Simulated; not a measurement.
CoPd:

```
Pd Co
1.0
     1.34593    0.77707    4.29392
    -1.34593    0.77707    4.29392
     0.00000   -1.55415    4.29392
Pd Co
1 1
Direct
  0.50000 0.50000 0.50000
  0.00000 0.00000 0.00000
```

The cell comes from a database or a generator and needn't be the stable form of this composition.

Base run:

| Quantity | Value |
| --- | --- |
| Program | unnamed code |
| Functional | PBEsol |
| Potentials or basis | all-electron LAPW, inner shells corrected to Dirac's equation |
| Cutoff | 280 eV |
| Density cutoff | 1120 eV |
| Basis error allowed | 0.001 eV/atom |
| k mesh | 11 × 11 × 11 |
| Occupations | fermi-dirac, width 0.05 eV |
| Spin | collinear spin, ferromagnetic start |
| Starting moments | [0.0, 2.0] μB |

Its results: pressure -10.1 GPa; net moment 2.19 μB per cell; site moments Pd +0.29; Co +1.97 μB.

Question: After a change of settings the same cell gave: pressure -3.0 GPa; net moment 2.14 μB per cell; site moments Pd +0.26; Co +1.95 μB. Which change was it?
A. functional from PBEsol to r2SCAN; potentials or basis from all-electron LAPW, inner shells corrected to Dirac's equation to all-electron LAPW, scalar-relativistic
B. potentials or basis from all-electron LAPW, inner shells corrected to Dirac's equation to all-electron LAPW, non-relativistic
C. functional from PBEsol to LDA; potentials or basis from all-electron LAPW, inner shells corrected to Dirac's equation to all-electron LAPW, scalar-relativistic
D. potentials or basis from all-electron LAPW, inner shells corrected to Dirac's equation to all-electron PAW datasets made for the crystal

Answer: B.

Caveats: relativity is left out, which matters for the heavier elements (some runs).

Not every run made on this cell is shown here.

Wall times with 2 atoms in the input: PBEsol band structure (4 runs), 38 to 57 s each; LDA band structure, 53 s; r2SCAN band structure, 12 min. They ran on 2 threads of Arm Neoverse V2. Launch command: `dft run input.yaml --threads 2 --pin off --max-ram 6144MiB --backend cpu --events-out ev --progress --plain --runs-dir out`. This isn't a like-for-like benchmark. The hosts were shared with other jobs. The program was a development build.
